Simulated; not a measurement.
RbCdF3 (space group Pm-3m) relaxed with several functionals (plane waves to 420 eV, scalar-relativistic PAW, no spin-orbit coupling, symmetry kept). The database cell has 17.33 Å³/atom; its temperature or method isn't stated, so the comparison with it is no error of the functional. No moments.

```
functional conventional cell V (Å³/atom) against the database cell (%) gap on mesh (eV) largest moment (μB)
       PBE  a = 4.493 Å, b = 4.493 Å, c = 4.493 Å, α = 90.00°, β = 90.00°, γ = 90.00°        18.14                            4.7              3.16                 0.00
    PBEsol a = 4.411 Å, b = 4.411 Å, c = 4.411 Å, α = 90.00°, β = 90.00°, γ = 90.00°        17.17                           -0.9              3.05                 0.00
PBE+D3(BJ) a = 4.461 Å, b = 4.461 Å, c = 4.461 Å, α = 90.00°, β = 90.00°, γ = 90.00°        17.76                            2.5              3.19                 0.00
```

Symmetry holds off the tilts and polar distortions that many cubic perovskites undergo.

Timing: 3 of the runs behind this (inputs of 5 atoms) took 15 to 19 s of wall time each, on one thread of Arm Neoverse V1. The hosts were shared, and the program was a development build.
